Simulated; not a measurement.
# Hf2Ge (I4/mcm): reference runs

How does Hf2Ge come out in PBE? The cell is run as given and disturbed.

All numbers are computed with an electronic-structure code; they aren't measurements. Logs are shortened: lines on timing, memory, paths and dates and some standing lists are left out, and cuts for length are marked.

## (1) The structure

Symmetry: I4/mcm, No. 140, tetragonal system. Conventional cell: a = 6.581 Å, b = 6.581 Å, c = 5.293 Å, α = 90.00°, β = 90.00°, γ = 90.00°. Hf (site symmetry m2m) has 4 Ge at 2.82 Å and 3 Hf at 2.90 to 3.17 Å as nearest neighbours. Around Ge (site symmetry 422) lie 2 Ge at 2.65 Å and 8 Hf at 2.82 Å.

The cell comes from a database or a generator and needn't be the stable form of this composition.

## (2) Single point, PBE

input.yaml reads:

```yaml
crystal:
  lattice:
    - [-3.2902735919, 3.2902735919, 2.6464727123]
    - [3.2902735919, -3.2902735919, 2.6464727123]
    - [3.2902735919, 3.2902735919, -2.6464727123]
  atoms:
    - { symbol: Hf, position: [0.65576085, 0.15576085, 0.8115217] }
    - { symbol: Hf, position: [0.15576085, 0.34423915, 0.5] }
    - { symbol: Hf, position: [0.34423915, 0.84423915, 0.1884783] }
    - { symbol: Hf, position: [0.84423915, 0.65576085, 0.5] }
    - { symbol: Ge, position: [0.25, 0.25, 0.0] }
    - { symbol: Ge, position: [0.75, 0.75, 0.0] }
hamiltonian:
  xc: pbe
  pseudopotentials: { kind: paw }
kpoints:
  mp_grid: { grid: [7, 7, 7] }
scf:
  occupations: { method: fermi_dirac, width: 0.05 }
output:
  forces: true
  stress: true
  eigenvalues: true
```

Potentials or basis: built-in PAW.

The run is started by

```bash
dft run input.yaml --threads 2 --pin off --max-ram 5120MiB --backend cpu --events-out ev --progress --plain --runs-dir out
```

The program printed:

```text
Warning: RAYON_NUM_THREADS=2 ignored (pool sized by the plan → 2); use --threads N
Engine: dft, aarch64-unknown-linux-gnu
Pseudopotentials: kind: paw
Pseudopotential: Hf, paw, valence charge 26, recommended cutoff 420 eV (normal), Hf.paw
Pseudopotential: Ge, paw, valence charge 14, recommended cutoff 420 eV (normal), Ge.paw
Functional definition: PBE
  parameter kappa = 0.804
  parameter beta = 0.06672455060314922
  exchange = pbe_x(kappa = kappa, mu = beta*pi^2/3)
  correlation = pbe_c(beta = beta)
Crystal: 6 atoms, lattice volume = 114.602 Å³
Basis set: ecut = 420 eV, 2209 PW (Γ), exchange–correlation on 72×72×72 points (8 copies of the dense FFT grid, shifted against one another)
Bands: 80, of which v1, the nominal top of the filled ones, is band 66 counted from 1 (65 counted from 0)
Symmetry: 16 space group operations
Space group: I4/mcm (ITA 140), of the structure as read, at distance tolerance 4.9e-5 Å
k-points: 40 of 343
Non-local potential: Hf, projectors of the file, l = 0: 3, l = 1: 2, l = 2: 2, l = 3: 3
Non-local potential: Ge, projectors of the file, l = 0: 2, l = 1: 2, l = 2: 3, l = 3: 1
PAW form: soft (Blöchl's): semilocal exchange-correlation on the pseudo side does not see the compensation charge
PAW one-centre angular grid: Hf, 590 points (default); XC on 64 Gauss nodes
PAW one-centre angular grid: Ge, 590 points (default); XC on 64 Gauss nodes
Initial density: superposition of atomic densities (neutral atoms: chi_scale 0, normalization atom), corrected by the library's trained network
Initial wavefunctions: pseudopotential atomic-orbital guess
Functional: x = pbe(κ = 0.804, μ = 0.2195149727645171), c = pbe(β = 0.06672455060314922)
SCF iter   1: F=—  HF=-71479.300299 eV  |F-HF|=—  |Δ(HF+E_count)|=         —  Δρ=3.77e-3  dr2=2.14e-2  ethr=1.77e-3  ⟨swp⟩=5.1  Hψ=9311  notcnv=0  defer=77
preconditioner: auto → Kerker (q_TF=auto, 2.793 Å⁻¹)  [metal: Δε(μ)=0.024 eV  Ē_g=19.044 eV  σ=0.050 eV  W_gap=0.12  n_scr=46 (ndim 8)  ℏωp=38.6 eV  f_vac=0.000  D(μ)=3.09/eV (n_scr^D=16)]
SCF iter   2: F=—  HF=-71479.298516 eV  |F-HF|=—  |Δ(HF+E_count)|=   1.78e-3  Δρ=2.33e-3  dr2=9.18e-3  ethr=1.62e-5  ⟨swp⟩=2.0  Hψ=4109  notcnv=0  defer=135
SCF iter   3: F=—  HF=-71479.297027 eV  |F-HF|=—  |Δ(HF+E_count)|=   1.49e-3  Δρ=5.70e-4  dr2=4.56e-4  ethr=6.95e-6  ⟨swp⟩=3.0  Hψ=5599  notcnv=0  defer=135
SCF iter   4: F=—  HF=-71479.296792 eV  |F-HF|=—  |Δ(HF+E_count)|=   2.36e-4  Δρ=2.52e-4  dr2=6.97e-5  ethr=3.46e-7  ⟨swp⟩=2.0  Hψ=5078  notcnv=0  defer=135
SCF iter   5: F=—  HF=-71479.296706 eV  |F-HF|=—  |Δ(HF+E_count)|=   8.58e-5  Δρ=8.31e-5  dr2=8.55e-6  ethr=5.28e-8  ⟨swp⟩=2.0  Hψ=5462  notcnv=0  defer=135
SCF iter   6: F=—  HF=-71479.296700 eV  |F-HF|=—  |Δ(HF+E_count)|=   5.27e-6  Δρ=4.77e-5  dr2=2.71e-6  ethr=6.48e-9  ⟨swp⟩=2.0  Hψ=5436  notcnv=0  defer=135
SCF iter   7: F=—  HF=-71479.296700 eV  |F-HF|=—  |Δ(HF+E_count)|=   4.02e-7  Δρ=1.21e-5  dr2=1.56e-7  ethr=2.06e-9  ⟨swp⟩=2.0  Hψ=5592  notcnv=0  defer=135
SCF iter   8: F=-71479.296700 eV  HF=-71479.296700 eV  |F-HF|=1.95e-8  |Δ(HF+E_count)|=   2.11e-8  Δρ=3.85e-6  dr2=1.27e-8  ethr=7.58e-11  ⟨swp⟩=9.8  Hψ=14653  notcnv=0
SCF 1 converged in 8 iterations: F = -71479.296700 eV  dr2 = 1.27e-8
SCF converged after 8 iterations
Free energy (F): -71479.296700 eV
Harris-Foulkes:  -71479.296700 eV  (|F-HF|=1.95e-8)
Internal energy: -71479.271190 eV  (E = F + TS)
E sigma→0 (E₀):  -71479.283945 eV
Entropy (-TS):   -0.025510 eV (-4.252 meV/atom)
Fermi energy:    18.971490 eV
--- Per-component energies (eV) ---
  E_band       = 87.896911
  E_kinetic    = 1921.495498
  E_local      = -23877.437656  (includes V_loc(G=0)·N_el)
  E_nonlocal   = -4139.483555
  E_hartree    = 11157.733289
  E_xc         = -1354.699689
  E_vxc        = -1198.878042  (∫ρ·V_xc dr)
  E_paw        = -31749.698064  (= ΣΔE_a)
  E_vpaw       = 5066.726374  (= ΣTr[D̂ρ^β])
  E_aug_tail   = 0.000519  (compensation charges beyond the density's cutoff)
  E_ewald      = -23437.181532
  E_smearing   = -0.025510  (= −TS)
  E_closure    = 0.000000  (closes the sum)
  Σ components = -71479.296700   (vs F -71479.296700, Δ=0.00e0)
--- Forces (eV/Å), atoms counted from 1 ---
  atom   1  Hf    -0.00201563    -0.00201563     0.00000000
  atom   2  Hf     0.00201563    -0.00201563    -0.00000000
  atom   3  Hf     0.00201563     0.00201563    -0.00000000
  atom   4  Hf    -0.00201563     0.00201563     0.00000000
  atom   5  Ge     0.00000000     0.00000000    -0.00000000
  atom   6  Ge    -0.00000000     0.00000000     0.00000000
  max |Σ_I F_I| component: 2.78e-17 eV/Å
--- Stress (GPa, compression-positive) ---
        2.779306      -0.000000      -0.000000
       -0.000000       2.779306       0.000000
       -0.000000       0.000000       2.779403
  P = ⅓ Tr σ = 2.7793 GPa (27.793 kbar)
--- Band table (eV; the first three rows and the last of 40) ---
  k-point 0: bands = ["-42.5720", "-42.5431", "-42.5073", "-42.5073", "-11.4611", "-11.4402", "-11.3699", "-11.3699", "-11.3050", "-11.3050", "-11.2640", "-11.2332", "-11.2103", "-10.9443", "-10.8732", "-10.8732", "-5.1293", "-5.0227", "-5.0227", "-4.9192", "-4.9192", "-4.8957", "-4.8878", "-4.8829", "-4.8767", "-4.8629", "7.3559", "7.4637", "7.4684", "7.4692", "7.4692", "7.4699", "7.4702", "7.4702", "7.4709", "7.4735", "7.4796", "7.4796", "7.4809", "7.4860", "7.4873", "7.4894", "7.4932", "7.4932", "7.4943", "7.4951", "7.4960", "7.5039", "7.5039", "7.5130", "7.5309", "7.5309", "7.5336", "7.5336", "7.7509", "12.0156", "14.8800", "15.3295", "15.7200", "15.7200", "17.3733", "17.3733", "17.7646", "17.7646", "17.8998", "18.1195", "20.8486", "20.9062", "21.0875", "21.4808", "21.4808", "21.9986", "21.9986", "22.6440", "23.3370", "23.3865", "24.2560", "24.3726", "25.5561", "25.7674"]
  k-point 1: bands = ["-42.5701", "-42.5426", "-42.5096", "-42.5073", "-11.4575", "-11.4512", "-11.3689", "-11.3425", "-11.3407", "-11.3058", "-11.2578", "-11.2401", "-11.1684", "-10.9499", "-10.8963", "-10.8736", "-5.1292", "-5.0234", "-5.0205", "-4.9193", "-4.9188", "-4.8953", "-4.8872", "-4.8841", "-4.8773", "-4.8625", "7.3867", "7.4625", "7.4636", "7.4663", "7.4684", "7.4698", "7.4707", "7.4716", "7.4761", "7.4763", "7.4779", "7.4804", "7.4807", "7.4860", "7.4871", "7.4879", "7.4912", "7.4939", "7.4967", "7.4968", "7.4981", "7.5024", "7.5033", "7.5133", "7.5285", "7.5308", "7.5314", "7.5337", "7.8422", "12.0805", "14.5346", "14.6673", "15.9439", "16.3464", "17.2673", "17.4270", "17.5270", "17.7782", "17.9528", "18.1633", "20.7506", "20.8930", "20.9882", "21.1881", "21.2578", "21.9622", "22.7212", "22.9169", "23.2815", "23.7200", "24.3007", "24.3874", "25.1583", "25.2215"]
  k-point 2: bands = ["-42.5656", "-42.5406", "-42.5162", "-42.5073", "-11.4678", "-11.4263", "-11.3875", "-11.3608", "-11.3122", "-11.3075", "-11.2738", "-11.2315", "-11.1029", "-10.9674", "-10.9483", "-10.8748", "-5.1291", "-5.0249", "-5.0153", "-4.9194", "-4.9178", "-4.8944", "-4.8870", "-4.8859", "-4.8787", "-4.8614", "7.4292", "7.4558", "7.4580", "7.4675", "7.4707", "7.4707", "7.4712", "7.4723", "7.4737", "7.4797", "7.4812", "7.4813", "7.4821", "7.4854", "7.4864", "7.4869", "7.4891", "7.4921", "7.4994", "7.5005", "7.5012", "7.5027", "7.5036", "7.5129", "7.5222", "7.5250", "7.5308", "7.5339", "8.1051", "12.2370", "13.6163", "14.3605", "16.2714", "16.5065", "17.0082", "17.5687", "17.6986", "17.7368", "17.9728", "18.0768", "20.7608", "20.7656", "20.8053", "20.8378", "21.2362", "22.3880", "23.0947", "23.3571", "23.4819", "23.6917", "24.0271", "24.3843", "24.7057", "25.0824"]
  k-point 39: bands = ["-42.5453", "-42.5348", "-42.5250", "-42.5247", "-11.5132", "-11.4683", "-11.4339", "-11.3251", "-11.2998", "-11.2422", "-11.2064", "-11.1791", "-11.0291", "-11.0175", "-10.9840", "-10.9802", "-5.1287", "-5.0145", "-5.0144", "-4.9174", "-4.9173", "-4.8963", "-4.8914", "-4.8830", "-4.8814", "-4.8586", "7.4439", "7.4631", "7.4650", "7.4654", "7.4664", "7.4690", "7.4711", "7.4734", "7.4761", "7.4797", "7.4835", "7.4855", "7.4866", "7.4897", "7.4912", "7.4914", "7.4936", "7.4971", "7.4992", "7.5009", "7.5050", "7.5086", "7.5099", "7.5107", "7.5112", "7.5127", "7.5141", "7.5234", "8.8998", "12.7982", "13.2988", "13.8670", "13.9966", "16.7985", "16.9086", "16.9525", "18.0730", "18.4785", "18.6483", "19.1080", "19.3966", "19.8652", "20.5952", "20.6243", "21.0004", "21.3443", "22.8506", "23.0382", "23.5920", "23.9460", "24.0204", "24.1265", "24.2741", "24.5510"]
```

Run time: 12 s. Hardware: 2 threads of Arm Neoverse V1, shared host; peak memory 0.59 GiB.

What came out:

```
Free energy            : -71479.2967 eV
Pressure               : 2.8 GPa
Band gap on the k mesh : none (metal or under the smearing width)
```

Forces on the atoms (eV/Å):
```
Hf  -0.002 -0.002  0.000
Hf   0.002 -0.002  0.000
Hf   0.002  0.002  0.000
Hf  -0.002  0.002  0.000
Ge   0.000  0.000  0.000
Ge   0.000  0.000  0.000
```

The run has no spin-orbit coupling, so splittings on Hf are missing.

## (3) Single point, PBE (atoms moved at random, drawn with an rms of 0.05 Å)

input.yaml reads:

```yaml
crystal:
  lattice:
    - [-3.2902735919, 3.2902735919, 2.6464727123]
    - [3.2902735919, -3.2902735919, 2.6464727123]
    - [3.2902735919, 3.2902735919, -2.6464727123]
  atoms:
    - { symbol: Hf, position: [0.648132, 0.160226, 0.812391] }
    - { symbol: Hf, position: [0.158228, 0.346378, 0.515568] }
    - { symbol: Hf, position: [0.359576, 0.855837, 0.20297] }
    - { symbol: Hf, position: [0.854522, 0.656425, 0.505059] }
    - { symbol: Ge, position: [0.239296, 0.241107, -0.001298] }
    - { symbol: Ge, position: [0.749175, 0.752962, -0.004153] }
hamiltonian:
  xc: pbe
  pseudopotentials: { kind: paw }
kpoints:
  mp_grid: { grid: [7, 7, 7] }
scf:
  occupations: { method: fermi_dirac, width: 0.05 }
output:
  forces: true
  stress: true
  eigenvalues: true
  write_density: true
  write_potential: true
  elf: true
  volumetric_format: npy
```

Potentials or basis: built-in PAW.

The run is started by

```bash
dft run input.yaml --threads 2 --pin off --max-ram 5120MiB --backend cpu --events-out ev --progress --plain --runs-dir out
```

The program printed:

```text
Warning: RAYON_NUM_THREADS=2 ignored (pool sized by the plan → 2); use --threads N
[... 1 set-up line as earlier in the session ...]
[... 72 lines left out ...]
  k-point 1: bands = ["-42.5735", "-42.5451", "-42.4986", "-42.4902", "-11.5084", "-11.4888", "-11.3651", "-11.3456", "-11.3277", "-11.2795", "-11.2394", "-11.2330", "-11.1740", "-10.9456", "-10.8607", "-10.8471", "-5.1411", "-5.0324", "-5.0300", "-4.9267", "-4.9265", "-4.9041", "-4.8953", "-4.8942", "-4.8871", "-4.8693", "7.3885", "7.4527", "7.4567", "7.4618", "7.4634", "7.4643", "7.4655", "7.4696", "7.4764", "7.4791", "7.4812", "7.4825", "7.4864", "7.4883", "7.4930", "7.4958", "7.5027", "7.5082", "7.5110", "7.5121", "7.5148", "7.5215", "7.5222", "7.5294", "7.5388", "7.5425", "7.5439", "7.5459", "7.8611", "12.1318", "14.5031", "14.7000", "15.9308", "16.3634", "17.2476", "17.3953", "17.5080", "17.7518", "17.9223", "18.1739", "20.6808", "20.9392", "21.0271", "21.2285", "21.2769", "21.9711", "22.7409", "23.0114", "23.2178", "23.7075", "24.1517", "24.3140", "25.1210", "25.3771"]
  k-point 2: bands = ["-42.5688", "-42.5457", "-42.4986", "-42.4943", "-11.5121", "-11.4621", "-11.3803", "-11.3573", "-11.3251", "-11.2812", "-11.2618", "-11.2176", "-11.1042", "-10.9622", "-10.9106", "-10.8482", "-5.1410", "-5.0338", "-5.0252", "-4.9267", "-4.9257", "-4.9033", "-4.8974", "-4.8939", "-4.8884", "-4.8683", "7.4273", "7.4510", "7.4562", "7.4569", "7.4615", "7.4649", "7.4695", "7.4713", "7.4768", "7.4803", "7.4813", "7.4838", "7.4873", "7.4885", "7.4928", "7.4941", "7.5029", "7.5071", "7.5105", "7.5133", "7.5152", "7.5205", "7.5243", "7.5299", "7.5387", "7.5394", "7.5419", "7.5430", "8.1232", "12.2794", "13.6022", "14.3845", "16.2575", "16.5128", "17.0219", "17.5314", "17.6476", "17.7545", "17.9819", "18.0449", "20.6461", "20.7959", "20.8445", "21.0051", "21.2538", "22.3606", "22.9983", "23.4067", "23.4686", "23.6650", "23.9516", "24.3193", "24.6540", "25.0635"]
  k-point 171: bands = ["-42.5665", "-42.5430", "-42.5068", "-42.4911", "-11.5407", "-11.5132", "-11.3984", "-11.3316", "-11.2723", "-11.2661", "-11.2355", "-11.1805", "-11.0824", "-11.0685", "-10.8860", "-10.8491", "-5.0917", "-5.0150", "-5.0077", "-4.9443", "-4.9440", "-4.9172", "-4.9015", "-4.8983", "-4.8934", "-4.8908", "7.4371", "7.4487", "7.4569", "7.4595", "7.4631", "7.4646", "7.4689", "7.4718", "7.4776", "7.4791", "7.4809", "7.4825", "7.4849", "7.4922", "7.4953", "7.4998", "7.5033", "7.5077", "7.5113", "7.5135", "7.5158", "7.5211", "7.5244", "7.5265", "7.5297", "7.5351", "7.5397", "7.5476", "8.5325", "10.8541", "14.0048", "15.9170", "16.0235", "16.4956", "16.8960", "17.0370", "17.7810", "18.0569", "18.1999", "18.5883", "19.7410", "20.1440", "20.5579", "21.6146", "21.9166", "22.3111", "22.6504", "23.0234", "23.0802", "23.5137", "23.6159", "24.0209", "24.4841", "24.6219"]
```

Run time: 2.8 min. Hardware: 2 threads of Arm Neoverse V1, shared host; peak memory 1.2 GiB.

What came out:

```yaml
Free_energy: -71479.1995 eV
Pressure: 3.0 GPa
Largest_force: 0.779 eV/Å
Band_gap_on_the_k_mesh: none (metal or under the smearing width)
```

Forces on the atoms (eV/Å):
```
Hf  -0.074  0.667  0.062
Hf  -0.640 -0.422  0.141
Hf  -0.230 -0.513 -0.274
Hf   0.112 -0.564 -0.127
Ge   0.536  0.343  0.257
Ge   0.296  0.488 -0.058
```

Stress tensor (GPa, compression positive):
```
 3.45  0.25 -0.04
 0.25  3.13 -0.24
-0.04 -0.24  2.53
```

Levels at points of the mesh, in eV from the Fermi level:
| k point | band 63 | band 64 | band 65 | band 66 | band 67 | band 68 | band 69 | band 70 |
| --- | --- | --- | --- | --- | --- | --- | --- | --- |
| (0.00, 0.00, 0.00) | -1.25 | -1.22 | -1.11 | -0.89 | 1.68 | 1.92 | 2.34 | 2.49 |
